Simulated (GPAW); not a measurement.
Runs of GPAW 26.7.0 on SiO2 (Cristobalite). It takes space group P4_12_12 (No. 92, tetragonal). The conventional cell has a = 4.982 Å, b = 4.982 Å, c = 6.963 Å, α = 90.00°, β = 90.00°, γ = 90.00°. Around Si (site symmetry 2) lie 4 O at 1.60 to 1.61 Å. O (site symmetry 1) is surrounded by 2 Si at 1.60 to 1.61 Å. 

```csv
task,level,potentials or basis,k mesh,cutoff (eV),smearing,maxiter,band path,band points,convergence,mesh quality,gap on the mesh (eV),pressure (GPa),largest force (eV/Å)
electron localisation function,PBE,"GPAW PAW data sets (gpaw-data 1.2.1), pw",3 × 3 × 2,780,marzari-vanderbilt 0.1 eV,150,-,-,-,coarse,5.79,9.5,0.64
band structure,LDA,"the program's PAW data sets (release 1.2.1) made for this functional, pw",4 × 4 × 3,800,fermi-dirac 0.05 eV,150,"GXMGZRAZ,XR,MA",80,-,not flagged,(b),3.5,0.32
single point,PBE,"GPAW PAW data sets (gpaw-data 1.2.1), pw",3 × 3 × 2,650,fermi-dirac 0.05 eV,120,-,-,default,coarse,5.79,7.6,0.64
single point,TB-mBJ,"GPAW PAW data sets for LDA (gpaw-data 1.2.1), pw",4 × 4 × 4,800,fermi-dirac 0.05 eV,150,-,-,-,not flagged,(c),-,-
single point,PBE,"GPAW PAW data sets (gpaw-data 1.2.1), pw",3 × 3 × 2,600,fermi-dirac 0.05 eV,120,-,-,default,coarse,(a),5.2,0.64
```

Alike in all rows: no spin polarisation; cell as given.

Q: Estimate the missing entries.

A: (a) 5.78; (b) 5.55; (c) 9.01.

Caveats: some runs use coarse meshes; the cell was measured hot, at 340 K; an odd mesh through Γ misses points on the zone boundary, where band edges often lie (some runs); the cutoff is short for stress and forces, so pressures can be off by a GPa or more (some runs); this smearing can pin the Fermi level at a band edge (some runs); a model potential gives levels but no total energy (some runs); the PAW data sets were made with another functional, which shifts forces and pressure a little (some runs).

Not every run made on this cell is shown here.

Timing: 5 timed runs behind this (inputs of 12 atoms) took 32 s to 31 min of wall time each (median 71 s), on one thread of various Arm Neoverse and Intel Xeon processors. For example: PBE single point (2 runs), 32 to 56 s each; LDA band structure, 13 min; TB-mBJ single point, 31 min. The times give a sense of scale, and aren't a controlled comparison. The hosts were shared with other jobs.
